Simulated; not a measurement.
## Cu2O under strain

Theory: DFT PBE, scalar-relativistic, plane waves, PAW. Settings: 420 eV cutoff, 8×8×8 k-mesh, Gaussian smearing of 0.02 eV, no spin polarisation.

Starting point, cell and atoms relaxed:

```yaml
crystal:
  lattice:
    - [4.29824, 0.00000, 0.00000]
    - [0.00000, 4.29824, 0.00000]
    - [0.00000, 0.00000, 4.29824]
  atoms:
    - { symbol: Cu, position: [0.25000, 0.25000, 0.25000] }
    - { symbol: Cu, position: [0.25000, 0.75000, 0.75000] }
    - { symbol: Cu, position: [0.75000, 0.75000, 0.25000] }
    - { symbol: Cu, position: [0.75000, 0.25000, 0.75000] }
    - { symbol: O, position: [0.00000, 0.00000, 0.00000] }
    - { symbol: O, position: [0.50000, 0.50000, 0.50000] }
```

Deformation: c alone is stretched, the rest of the cell is held and the atoms relax, all within the symmetry that the strain leaves. Energies are extrapolated to zero smearing. Gaps are Kohn–Sham gaps over the whole zone.

| strain (%) | ΔE (meV/atom) | a (Å) | b (Å) | c (Å) | gap (eV) |
| --- | --- | --- | --- | --- | --- |
| -3.0 | 4.8 | 4.298 | 4.298 | 4.169 | 0.49 |
| -2.0 | 2.1 | 4.298 | 4.298 | 4.212 | 0.49 |
| -1.0 | 0.5 | 4.298 | 4.298 | 4.255 | 0.48 |
| +0.0 | 0.0 | 4.298 | 4.298 | 4.298 | 0.48 |
| +1.0 | 0.5 | 4.298 | 4.298 | 4.341 | 0.45 |
| +2.0 | 2.0 | 4.298 | 4.298 | 4.384 | 0.42 |
| +3.0 | 4.5 | 4.298 | 4.298 | 4.427 | 0.39 |

Question: What stiffness (1/V) d²E/dε² at zero strain does a cubic fit over all points give?

Answer: A cubic fit gives (1/V) d²E/dε² = 125 GPa at zero strain (the elastic constant along c at held a and b).

Question: How fast does the gap move with strain on either side?

Answer: -5 meV per percent on the compressed side and -29 meV per percent on the stretched side; it is direct at -1.0 %, direct at zero and direct at +1.0 %.

Timing: 14 of the runs behind this (inputs of 6 atoms) took 8.7 to 24 s of wall time each (median 18 s), on one thread of Intel Xeon Platinum 8259CL (Skylake/Cascade Lake). Launch command: `dft run input.yaml --threads 1 --pin off --max-ram 2560MiB --backend cpu --events-out ev --progress --plain --runs-dir out`. The hosts were shared, so the times are rough. The program was a development build.
